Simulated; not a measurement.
# Al2O3 (R-3): settings compared, part 3 of 3

Earlier steps stand in the parts before.

### Step 4. Band structure, PBE

input.yaml

```yaml
crystal:
  lattice:
    - [2.3988000139, 1.3849478338, 4.4627087]
    - [-2.3988000139, 1.3849478338, 4.4627087]
    - [0.0, -2.7698956675, 4.4627087]
  atoms:
    - { symbol: Al, position: [0.69319815, 0.69319815, 0.69319815] }
    - { symbol: Al, position: [0.30680185, 0.30680185, 0.30680185] }
    - { symbol: Al, position: [0.5, 0.5, 0.5] }
    - { symbol: Al, position: [0.0, 0.0, 0.0] }
    - { symbol: O, position: [0.10797252, 0.39603771, 0.72036147] }
    - { symbol: O, position: [0.27963853, 0.89202748, 0.60396229] }
    - { symbol: O, position: [0.60396229, 0.27963853, 0.89202748] }
    - { symbol: O, position: [0.39603771, 0.72036147, 0.10797252] }
    - { symbol: O, position: [0.72036147, 0.10797252, 0.39603771] }
    - { symbol: O, position: [0.89202748, 0.60396229, 0.27963853] }
hamiltonian:
  xc: pbe
  pseudopotentials: { kind: paw }
kpoints:
  mp_grid: { grid: [5, 5, 5] }
  band_path:
    path:
      - [[0.0, 0.0, 0.0], [0.5, 0.0, 0.0], [0.5, 0.2308730922, -0.2308730922]]
      - [[0.7691269078, 0.5, 0.2308730922], [0.5, 0.5, 0.5], [0.0, 0.0, 0.0], [0.3654365461, 0.0, -0.3654365461]]
      - [[0.6345634539, 0.3654365461, 0.0], [0.5, 0.5, 0.0], [0.6345634539, 0.6345634539, 0.2308730922], [0.5, 0.5, 0.5]]
      - [[0.5, 0.0, 0.0], [0.7691269078, 0.3654365461, 0.3654365461]]
    npoints: 10
scf:
  occupations: { method: fermi_dirac, width: 0.05 }
  n_extra_bands: 25
output:
  forces: true
  stress: true
  eigenvalues: true
  fatbands: false
```

Potentials or basis: built-in PAW.

The run is started by

```sh
$ dft run input.yaml --threads 4 --pin off --max-ram 11264MiB --backend cpu --events-out ev --progress --plain --runs-dir out
```

The program printed:

```text
Warning: RAYON_NUM_THREADS=4 ignored (pool sized by the plan → 4); use --threads N
scf.n_extra_bands = 25 over 24 filled bands (N_el = 48.0): the run solves 49 bands
Engine: dft, aarch64-unknown-linux-gnu
Pseudopotentials: kind: paw
Pseudopotential: Al, paw, valence charge 3, recommended cutoff 420 eV (normal), Al.paw
Pseudopotential: O, paw, valence charge 6, recommended cutoff 420 eV (normal), O.paw
Functional definition: PBE
  parameter kappa = 0.804
  parameter beta = 0.06672455060314922
  exchange = pbe_x(kappa = kappa, mu = beta*pi^2/3)
  correlation = pbe_c(beta = beta)
Crystal: 10 atoms, lattice volume = 88.956 Å³
Basis set: ecut = 420 eV, 1725 PW (Γ), exchange–correlation on 72×72×72 points (8 copies of the dense FFT grid, shifted against one another)
Bands: 49, of which v1, the nominal top of the filled ones, is band 24 counted from 1 (23 counted from 0)
Symmetry: 6 space group operations
Space group: R-3 (ITA 148), of the structure as read, at distance tolerance 4.5e-5 Å
k-points: 23 of 125
Non-local potential: Al, projectors of the file, l = 0: 2, l = 1: 2, l = 2: 1
Non-local potential: O, projectors of the file, l = 0: 2, l = 1: 2, l = 2: 1
PAW form: soft (Blöchl's): semilocal exchange-correlation on the pseudo side does not see the compensation charge
PAW one-centre angular grid: Al, 110 points (default); XC on 64 Gauss nodes
PAW one-centre angular grid: O, 110 points (default); XC on 64 Gauss nodes
Initial density: superposition of atomic densities (neutral atoms: chi_scale 0, normalization atom), corrected by the library's trained network
Initial wavefunctions: pseudopotential atomic-orbital guess
Functional: x = pbe(κ = 0.804, μ = 0.2195149727645171), c = pbe(β = 0.06672455060314922)
SCF iter   1: F=—  HF=-5568.890366 eV  |F-HF|=—  |Δ(HF+E_count)|=         —  Δρ=2.16e-3  dr2=2.38e-3  ethr=1.77e-3  ⟨swp⟩=6.0  Hψ=5593  notcnv=0  defer=168
preconditioner: auto → Resta (q_TF=auto, 2.462 Å⁻¹)  ε∞=2.7  [insulator: Δε(μ)=6.064 eV  Ē_g=20.773 eV  σ=0.050 eV  W_gap=1.00  n_scr=20 (ndim 8)  ℏωp=27.3 eV  f_vac=0.004  D(μ)=0.00/eV (n_scr^D=0)  ε∞_Penn≈2.7]
SCF iter   2: F=—  HF=-5568.890581 eV  |F-HF|=—  |Δ(HF+E_count)|=   2.15e-4  Δρ=1.19e-3  dr2=7.26e-4  ethr=4.97e-6  ⟨swp⟩=2.0  Hψ=1828  notcnv=0  defer=320
SCF iter   3: F=—  HF=-5568.891069 eV  |F-HF|=—  |Δ(HF+E_count)|=   4.88e-4  Δρ=2.30e-4  dr2=4.29e-5  ethr=1.51e-6  ⟨swp⟩=2.0  Hψ=1108  notcnv=0  defer=320
SCF iter   4: F=—  HF=-5568.891089 eV  |F-HF|=—  |Δ(HF+E_count)|=   2.01e-5  Δρ=8.68e-5  dr2=7.24e-6  ethr=8.93e-8  ⟨swp⟩=2.3  Hψ=1102  notcnv=0  defer=320
SCF iter   5: F=—  HF=-5568.891090 eV  |F-HF|=—  |Δ(HF+E_count)|=   7.64e-7  Δρ=1.14e-5  dr2=1.23e-7  ethr=1.51e-8  ⟨swp⟩=2.0  Hψ=1095  notcnv=0  defer=320
SCF iter   6: F=-5568.891090 eV  HF=-5568.891090 eV  |F-HF|=6.13e-9  |Δ(HF+E_count)|=   1.30e-7  Δρ=2.66e-6  dr2=5.25e-9  ethr=2.08e-10  ⟨swp⟩=12.1  Hψ=6790  notcnv=0
SCF 1 converged in 6 iterations: F = -5568.891090 eV  dr2 = 5.25e-9
NSCF: frozen V_eff on 94 k-points
SCF converged after 6 iterations
Free energy (F): -5568.891090 eV
Harris-Foulkes:  -5568.891090 eV  (|F-HF|=6.13e-9)
Internal energy: -5568.891090 eV  (E = F + TS)
E sigma→0 (E₀):  -5568.891090 eV
Fermi energy:    10.090018 eV
--- Per-component energies (eV) ---
  E_band       = 33.629095
  E_kinetic    = 1184.866763
  E_local      = -2145.317550  (includes V_loc(G=0)·N_el)
  E_nonlocal   = 324.665573
  E_hartree    = 800.317558
  E_xc         = -614.061678
  E_vxc        = -697.608393  (∫ρ·V_xc dr)
  E_paw        = -2822.006680  (= ΣΔE_a)
  E_vpaw       = -233.629124  (= ΣTr[D̂ρ^β])
  E_aug_tail   = 0.015195  (compensation charges beyond the density's cutoff)
  E_ewald      = -2297.370271
  E_smearing   = -0.000000  (= −TS)
  E_closure    = 0.000000  (closes the sum)
  Σ components = -5568.891090   (vs F -5568.891090, Δ=0.00e0)
--- Forces (eV/Å), atoms counted from 1 ---
  atom   1  Al    -0.00000000     0.00000000     0.04773600
  atom   2  Al     0.00000000    -0.00000000    -0.04773600
  atom   3  Al     0.00000000     0.00000000    -0.00000000
  atom   4  Al     0.00000000     0.00000000    -0.00000000
  atom   5  O      0.02122555    -0.09124158     0.23055867
  atom   6  O     -0.06840475    -0.06400266    -0.23055867
  atom   7  O      0.08963030    -0.02723892    -0.23055867
  atom   8  O     -0.08963030     0.02723892     0.23055867
  atom   9  O      0.06840475     0.06400266     0.23055867
  atom  10  O     -0.02122555     0.09124158    -0.23055867
  max |Σ_I F_I| component: 2.78e-17 eV/Å
--- Stress (GPa, compression-positive) ---
        8.103219       0.000010      -0.000000
       -0.000010       8.103219      -0.000000
       -0.000000      -0.000000       7.862288
  P = ⅓ Tr σ = 8.0229 GPa (80.229 kbar)
--- Band table (eV; the first three rows and the last of 23) ---
  k-point 0: bands = ["-12.2188", "-9.8385", "-9.4983", "-9.4983", "-9.4842", "-9.4842", "0.3720", "1.4871", "1.9080", "1.9080", "2.1928", "2.5146", "2.5146", "3.9200", "4.1976", "5.5944", "5.5944", "5.9977", "5.9977", "6.2096", "6.2096", "6.9390", "6.9650", "6.9650", "13.0523", "16.0195", "17.9030", "18.7213", "18.7213", "18.7819", "19.4023", "19.7838", "19.7838", "20.1761", "20.9889", "21.4357", "21.4357", "21.5809", "21.5809", "23.0095", "23.2186", "23.8380", "24.0669", "24.0669", "25.2235", "25.2235", "27.4843", "27.7851", "27.7851"]
  k-point 1: bands = ["-12.0233", "-9.9832", "-9.7201", "-9.6949", "-9.3980", "-9.3408", "0.4887", "1.2362", "1.7015", "1.8760", "2.3265", "3.0449", "3.0909", "4.3750", "4.7611", "5.0726", "5.2642", "5.7498", "5.8041", "6.0194", "6.0871", "6.5847", "6.8999", "6.9538", "13.8870", "16.5819", "17.2378", "18.0389", "18.3838", "18.7156", "19.2932", "19.5519", "20.0091", "20.5043", "20.6437", "21.3388", "21.4176", "21.5980", "22.0495", "22.4985", "22.9439", "23.5571", "24.0043", "24.4705", "24.7472", "25.5148", "26.4287", "26.9283", "27.8014"]
  k-point 2: bands = ["-11.4967", "-10.6511", "-9.8388", "-9.6667", "-9.3956", "-9.3335", "0.6861", "0.8811", "2.0593", "2.2123", "2.5882", "3.2563", "4.0259", "4.2378", "4.4914", "4.7183", "5.2559", "5.4597", "5.7862", "5.8740", "6.0963", "6.2277", "6.7661", "6.8076", "15.4663", "16.5488", "16.7876", "16.9802", "18.3431", "18.6540", "18.8543", "19.3554", "19.6320", "19.8123", "20.6232", "20.9580", "21.5113", "22.0324", "22.2573", "22.3750", "22.8164", "23.0802", "24.0929", "24.4235", "25.1242", "25.5740", "26.0537", "26.8431", "27.8166"]
  k-point 22: bands = ["-11.6511", "-10.4274", "-9.8932", "-9.7662", "-9.3589", "-9.2900", "0.9763", "1.4801", "2.1238", "2.3282", "2.9936", "3.0263", "3.4684", "4.0005", "4.4076", "4.5771", "4.9373", "5.2943", "5.6847", "5.8167", "5.9206", "6.0730", "6.5989", "6.8147", "15.7166", "16.0160", "17.5018", "18.0619", "18.4562", "18.9382", "19.0118", "19.5303", "19.9183", "20.0364", "20.2858", "21.3486", "21.4990", "21.9777", "22.0451", "22.4325", "23.0711", "23.1027", "23.4035", "23.7735", "24.1806", "24.8942", "27.0409", "27.1981", "28.5323"]
```

bands.tsv:

```text
# k_distance	band_0	band_1	band_2	band_3	band_4	band_5	band_6	band_7	band_8	band_9	band_10	band_11	band_12	band_13	band_14	band_15	band_16	band_17	band_18	band_19	band_20	band_21	band_22	band_23	band_24	band_25	band_26	band_27	band_28	band_29	band_30	band_31	band_32	band_33	band_34	band_35	band_36	band_37	band_38	band_39	band_40	band_41	band_42	band_43	band_44	band_45	band_46	band_47	band_48
[... 116 lines left out ...]
5.493025	-21.251149	-20.872195	-20.054678	-20.027548	-19.492052	-19.359431	-9.279431	-8.414010	-8.073639	-7.755115	-7.185377	-6.944156	-6.431284	-6.025486	-5.433569	-5.277543	-5.090401	-4.742860	-4.530982	-4.363751	-4.015258	-3.845069	-3.708429	-3.428628	6.431457	6.443781	6.815738	7.172982	7.318350	8.517910	8.828904	9.174839	9.595869	9.667988	10.487270	10.885810	11.251310	11.858082	12.027463	12.506148	12.813185	12.989768	13.419215	14.099332	14.675940	15.168312	16.463737	17.556872	18.183373
```

It took 3.6 s on 4 threads of Arm Neoverse V2, shared host; peak memory 0.46 GiB.

What came out:

```
Free energy             : -5568.8911 eV
Pressure                : 8.0 GPa
Largest force           : 0.249 eV/Å
Band gap on the k mesh  : 6.07 eV, indirect (least direct gap 6.09 eV)
Band gap along the path : 6.06 eV, indirect (least direct gap 6.09 eV)
```

Forces in eV/Å, atoms in the order of the input:
```
Al   0.000  0.000  0.048
Al   0.000  0.000 -0.048
Al   0.000  0.000  0.000
Al   0.000  0.000  0.000
O    0.021 -0.091  0.231
O   -0.068 -0.064 -0.231
O    0.090 -0.027 -0.231
O   -0.090  0.027  0.231
O    0.068  0.064  0.231
O   -0.021  0.091 -0.231
```

Stress tensor (GPa, compression positive):
```
8.10 0.00 0.00
0.00 8.10 0.00
0.00 0.00 7.86
```

Levels at the corners of the path, in eV from the valence-band top:
| point | band 21 | band 22 | band 23 | band 24 | band 25 | band 26 | band 27 | band 28 |
| --- | --- | --- | --- | --- | --- | --- | --- | --- |
| Γ | -0.78 | -0.05 | -0.02 | -0.02 | 6.06 | 9.03 | 10.91 | 11.73 |
| L | -0.99 | -0.88 | -0.23 | -0.23 | 9.15 | 9.29 | 9.50 | 9.73 |
| B1 | -0.86 | -0.78 | -0.52 | -0.30 | 9.22 | 9.53 | 9.86 | 10.25 |
| B | -0.86 | -0.78 | -0.52 | -0.30 | 9.22 | 9.53 | 9.86 | 10.25 |
| Z | -0.81 | -0.81 | -0.07 | -0.07 | 8.29 | 8.39 | 10.59 | 11.58 |
| Γ | -0.78 | -0.05 | -0.02 | -0.02 | 6.06 | 9.03 | 10.91 | 11.73 |
| X | -0.86 | -0.72 | -0.45 | -0.32 | 8.99 | 9.51 | 9.75 | 10.20 |
| Q | -0.86 | -0.72 | -0.45 | -0.32 | 8.99 | 9.51 | 9.75 | 10.20 |
| F | -0.88 | -0.76 | -0.44 | -0.40 | 9.36 | 9.39 | 9.98 | 10.39 |
| P1 | -0.91 | -0.74 | -0.61 | -0.33 | 9.53 | 9.55 | 9.92 | 10.27 |
| Z | -0.81 | -0.81 | -0.07 | -0.07 | 8.29 | 8.39 | 10.59 | 11.58 |
| L | -0.99 | -0.88 | -0.23 | -0.23 | 9.15 | 9.29 | 9.50 | 9.73 |
| P | -0.91 | -0.74 | -0.61 | -0.33 | 9.53 | 9.55 | 9.92 | 10.27 |

Caveat: the pressure holds a Pulay correction of +0.8 GPa for the finite cutoff.

### Step 5. Summary

```csv
level,k mesh,gap on the mesh (eV),pressure (GPa),largest force (eV/Å)
BLYP,7 × 7 × 7,6.30,11.6,0.23
LDA,5 × 5 × 5,5.98,-3.9,0.07
PBE,5 × 5 × 5,6.07,8.0,0.25
```

Alike in all rows: task band structure; potentials or basis built-in PAW; no spin polarisation; cell as given; cutoff (eV) 420; smearing fermi-dirac 0.05 eV.

On the cell as given the gap runs from 5.98 eV (LDA) to 6.30 eV (BLYP); the meshes differ, which moves gaps too. The pressure there spans -3.9 GPa (LDA) to 11.6 GPa (BLYP); a positive pressure means that this level wants a larger cell, a negative one a smaller.

Caveats: the PAW data sets come from PBE, with cores solved anew for the run's functional, which leaves a small shift of forces and pressure (some runs).

Total energies depend on the potentials used, so only differences within one code and one set of settings carry meaning.
